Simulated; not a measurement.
**Run times of several calculations on WCl6**

Cell: 7 atoms, space group R-3, a = 6.578 Å, b = 6.578 Å, c = 6.578 Å, α = 55.13°, β = 55.13°, γ = 55.13°.

All runs are DFT with the program on 1 thread of Arm Neoverse V2 (aarch64; 8 cores open to the job, memory cap 3.0 GiB, no GPU), a shared host.

(1) Rank the runs by wall time, shortest first.
A. dielectric tensor by linear response, PBE, 420 eV, 6×6×6 k-points, fixed occupations
B. relaxation of the ions, PBE, 420 eV, 6×6×6 k-points, smearing 0.02 eV
C. core holes on 2 sites, PBE, 420 eV, 2×2×2 k-points, fixed occupations, 28 atoms

Answers

(1) B (54 s, 0.56 GiB), C (3.6 min, 1.9 GiB), A (9.3 min, 2.2 GiB).
